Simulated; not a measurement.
## A series in volume scale on MgO

Results calculated with an electronic-structure code, not measured. Free energy against uniform scaling of the volume at fixed shape and fractions; periodic cell, basis, potentials, k mesh and filling as listed.

The cell before it is scaled or strained (space group P6_3mc, No. 186):
```
MgO
1.0
      3.3078     0.0000     0.0000
     -1.6539     2.8646     0.0000
      0.0000     0.0000     4.9829
Mg O
2 2
Direct
  0.33333 0.66667 0.00216
  0.66667 0.33333 0.50216
  0.33333 0.66667 0.40244
  0.66667 0.33333 0.90244
```

Settings of every row: functional r2SCAN; dispersion none; accuracy low; potentials PAW; wave cutoff 750 eV; density cutoff 3000 eV; k mesh 6x6x4; k shift 0x0x0; occupations fixed; smearing width 0 eV; spin none; SCF threshold exponent -8.

Limits: loose SCF threshold; the cell comes from a prototype or a list of computed structures and needn't be the stable phase.

```csv
row,volume scale,V (Å³/atom),energy above lowest point (meV/atom)
1,0.94,11.096,15.8
2,0.96,11.332,6.1
3,0.98,11.568,1
4,1,11.804,0
5,1.02,12.04,?
6,1.04,12.276,8.6
7,1.06,12.512,17.6
```

Question: what energy above lowest point should row 5 give?

Worked fit of energy above lowest point. Take u = (V_r/V)^(2/3) − 1 with V_r = 11.686 Å³ an atom, which is twice the finite (Eulerian) strain; such expansions in the strain, on which the Birch-Murnaghan equation of state is built, carry the rest volume and the bulk modulus. The shown rows have u = 0.03514, 0.02072, 0.00679, -0.00668, -0.0323, -0.04451. Least squares give energy above lowest point = 0 + 76.3 × u + 10600 × u² meV/atom; a straight line predicts inner rows, each left out in turn, worse (root mean square 6.6 against 0.04 meV/atom). All shown rows lie on it to the printed digit. Its lowest point lies at u = -0.0036, or V = 11.75 Å³ an atom, and the curvature there gives the bulk modulus at fixed shape and fractions, B = (4/9)(1 + u)² E″(u)/V = 128 GPa. Letting shape and atoms relax would as a rule lower it, by much in layered, chain or molecular crystals. The withheld row has u = -0.0197, so the fit gives 0 + 76.3 × (-0.0197) + 10600 × (-0.0197)² = 2.6 meV/atom.

The calculation gave 2.6 meV/atom. The fit meets it to the printed digit.

Cost: 7 timed runs behind this (inputs of 4 atoms) took 21 s of wall time each, on one thread of Arm Neoverse V2. The hosts were shared with other jobs. The program was a development build.
